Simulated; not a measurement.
# Y2Ti2O7: further runs on the relaxed cell

The task here is to estimate one member of a computed series from the others.

Program: an electronic-structure code. Level of theory: DFT PBE, scalar-relativistic, plane waves, PAW. These are calculated values, not measurements.

2 further runs of the same task are left out: 2 set aside as unsound or not needed.

## The structure to begin with

The structure is cubic, space group Fd-3m (No. 227). Conventional cell: a = 10.157 Å, b = 10.157 Å, c = 10.157 Å, α = 90.00°, β = 90.00°, γ = 90.00°. Y (site symmetry -3m) is surrounded by 8 O at 2.20 to 2.49 Å. Around Ti (site symmetry -3m) lie 6 O at 1.97 Å. O (site symmetry 2mm) has 2 Ti at 1.97 Å and 2 Y at 2.49 Å as nearest neighbours. O (site symmetry -43m) has 4 Y at 2.20 Å as nearest neighbours.

Coordinates:

```
CELL_PARAMETERS angstrom
0.00000 5.07863 5.07863
5.07863 0.00000 5.07863
5.07863 5.07863 0.00000
ATOMIC_POSITIONS crystal
Y 0.12500 0.12500 0.12500
Y 0.62500 0.12500 0.12500
Y 0.12500 0.12500 0.62500
Y 0.12500 0.62500 0.12500
Ti 0.62500 0.62500 0.62500
Ti 0.12500 0.62500 0.62500
Ti 0.62500 0.62500 0.12500
Ti 0.62500 0.12500 0.62500
O 0.54524 0.95476 0.95476
O 0.70476 0.29524 0.70476
O 0.95476 0.54524 0.54524
O 0.29524 0.70476 0.29524
O 0.95476 0.54524 0.95476
O 0.70476 0.70476 0.29524
O 0.54524 0.95476 0.54524
O 0.29524 0.29524 0.70476
O 0.70476 0.29524 0.29524
O 0.95476 0.95476 0.54524
O 0.29524 0.70476 0.70476
O 0.54524 0.54524 0.95476
O 0.00000 0.00000 0.00000
O 0.25000 0.25000 0.25000
```

It is the result of an earlier relaxation at this level (volume 11.91 Å³/atom; gap on the mesh: 2.81 eV).

Set-up of the first run:

File input.yaml:

```yaml
crystal:
  lattice:
    - [0.0, 5.0273241456, 5.0273241456]
    - [5.0273241456, 0.0, 5.0273241456]
    - [5.0273241456, 5.0273241456, 0.0]
  atoms:
    - { symbol: "Y", position: [0.125, 0.125, 0.125] }
    - { symbol: "Y", position: [0.625, 0.125, 0.125] }
    - { symbol: "Y", position: [0.125, 0.125, 0.625] }
    - { symbol: "Y", position: [0.125, 0.625, 0.125] }
    - { symbol: Ti, position: [0.625, 0.625, 0.625] }
    - { symbol: Ti, position: [0.125, 0.625, 0.625] }
    - { symbol: Ti, position: [0.625, 0.625, 0.125] }
    - { symbol: Ti, position: [0.625, 0.125, 0.625] }
    - { symbol: O, position: [0.5452353768, 0.9547646232, 0.9547646232] }
    - { symbol: O, position: [0.7047646232, 0.2952353768, 0.7047646232] }
    - { symbol: O, position: [0.9547646232, 0.5452353768, 0.5452353768] }
    - { symbol: O, position: [0.2952353768, 0.7047646232, 0.2952353768] }
    - { symbol: O, position: [0.9547646232, 0.5452353768, 0.9547646232] }
    - { symbol: O, position: [0.7047646232, 0.7047646232, 0.2952353768] }
    - { symbol: O, position: [0.5452353768, 0.9547646232, 0.5452353768] }
    - { symbol: O, position: [0.2952353768, 0.2952353768, 0.7047646232] }
    - { symbol: O, position: [0.7047646232, 0.2952353768, 0.2952353768] }
    - { symbol: O, position: [0.9547646232, 0.9547646232, 0.5452353768] }
    - { symbol: O, position: [0.2952353768, 0.7047646232, 0.7047646232] }
    - { symbol: O, position: [0.5452353768, 0.5452353768, 0.9547646232] }
    - { symbol: O, position: [0.0, 0.0, 0.0] }
    - { symbol: O, position: [0.25, 0.25, 0.25] }
basis:
  ecutwfc: 420
kpoints:
  mp_grid: { grid: [4, 4, 4] }
hamiltonian:
  xc: pbe
scf:
  occupations: { method: gaussian, width: 0.02 }
output:
  forces: true
  stress: true
  eigenvalues: true
relax:
  adjacent_minimum: "off"
  f_tol: 0.01
  max_steps: 30
```

Launch:

```sh
dft run input.yaml --threads 4 --pin off --max-ram 10240MiB --backend cpu --events-out ev --progress --plain --runs-dir out
```

Steps of the session up to this table: Volume × 0.97; Point at V/V0 = 1.03; Volume × 0.94; Volume × 1.06; Volume × 0.91; Point at V/V0 = 1.10; Volume × 0.88.

One of the session's tables, all rows but one given; the rest of the session is left out.

It belongs to the step «Fit of the equation of state». 

```
volume (Å³/atom)  energy above the lowest point (meV/atom)  pressure (GPa)  gap on the mesh (eV)
          10.479                                     123.5           30.94                  3.04
          10.836                                      65.5           21.29                  2.99
          11.194                                      27.5           13.05                  2.94
          11.551                                       6.4            6.01                  2.88
          11.908                                       0.0            0.00                  2.81
          12.265                                       5.7           -5.16                  2.74
          12.623                                         ?               ?                     ?
          13.099                                      58.2          -14.46                  2.58
```

Q: Estimate the row for volume (Å³/atom) = 12.623 from the others.

Worked estimate for «energy above the lowest point (meV/atom)». A straight line through the neighbours (12.265, 5.7) and (13.099, 58.2) gives 5.7 + (58.2 − 5.7) × (12.623 − 12.265) / (13.099 − 12.265) = 28.2; a parabola fitted to 3 rows on both sides gives 21.5.

**Answer.** energy above the lowest point (meV/atom): 22.3; pressure (GPa): -9.56; gap on the mesh (eV): 2.67. In «energy above the lowest point (meV/atom)» the line misses by +5.9 and the parabola by -0.8.

To keep in mind: Warnings in the runs' records: stress scf threshold loose.

Wall-clock times with 22 atoms in the input, where recorded: PBE relaxation (7 runs), 16 to 21 s each on 4 threads of Intel Xeon at 2.7 GHz; PBE cell relaxation, 23 s on 4 threads of Arm Neoverse V1. Each time covers all that its run computed. The hosts were shared, so the times are rough. The program was a development build.
